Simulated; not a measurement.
EuCoGe3:

```
CELL_PARAMETERS angstrom
-2.14432 2.14432 4.92927
2.14432 -2.14432 4.92927
2.14432 2.14432 -4.92927
ATOMIC_POSITIONS crystal
Eu 0.99713 0.99713 0.00000
Ge 0.25062 0.75062 0.50000
Ge 0.75062 0.25062 0.50000
Ge 0.42741 0.42741 0.00000
Co 0.65732 0.65732 0.00000
```

The cell is a database's computed one.

| Item | Value |
| --- | --- |
| Program | unnamed code |
| Task | single point |
| Functional | PBEsol |
| Potentials or basis | built-in PAW |
| Cutoff | 420 eV (not typed: the program's choice for these potentials) |
| k mesh | 9 × 9 × 9 |
| Occupations | fermi-dirac, width 0.05 eV |
| Spin | collinear spin, ferromagnetic start |
| Starting moments | [7.0, 0.0, 0.0, 0.0, 2.0] μB |

On this cell: pressure -2.9 GPa; largest force 0.077 eV/Å; net moment 6.66 μB per cell; site moments Eu +6.62; Ge -0.01, -0.00; Co -0.08 μB; band gap on the k mesh none (metal or under the smearing width).

The same run follows on a disturbed copy (atoms moved at random, drawn with an rms of 0.05 Å):

```
Eu Ge Co
1.0
    -2.14432    2.14432    4.92927
     2.14432   -2.14432    4.92927
     2.14432    2.14432   -4.92927
Eu Ge Co
1 3 1
Direct
  0.99474 0.99099 0.99025
  0.24890 0.74572 0.48501
  0.75648 0.24100 0.49316
  0.42575 0.42724 0.99415
  0.65280 0.65524 0.00245
```

Problem. What does the disturbed cell give?

Solution. The energy (extrapolated to zero smearing) moves by +11.1 meV/atom; pressure -2.7 GPa; largest force 1.100 eV/Å; net moment 6.66 μB per cell; site moments Eu +6.61; Ge -0.01, -0.00; Co -0.07 μB; band gap on the k mesh none (metal or under the smearing width).

Forces in eV/Å, atoms in the order of the input:
```
Eu   0.076 -0.004 -0.015
Ge   0.036  0.269 -0.344
Ge   0.465 -0.127 -0.175
Ge  -0.085  0.046 -0.432
Co  -0.491 -0.184  0.967
```

Stress tensor (GPa, compression positive):
```
-3.24 -0.01  0.70
-0.01 -3.53  0.20
 0.70  0.20 -1.46
```

Caveats: spin-orbit coupling is left out, which moves the levels of the heavy elements; without U or exact exchange the f levels are misplaced, which can close gaps and shift moments and volumes; the PAW data sets come from PBE, with cores solved anew for the run's functional, which leaves a small shift of forces and pressure.

Of two timed runs behind this (PBEsol single point; inputs of 5 atoms), the shorter took 70 s of wall time and the longer 7.2 min, on 2 threads of Arm Neoverse V2. Launch command: `dft run input.yaml --threads 2 --pin off --max-ram 5632MiB --backend cpu --events-out ev --progress --plain --runs-dir out`. The hosts were shared with other jobs. The program was a development build.
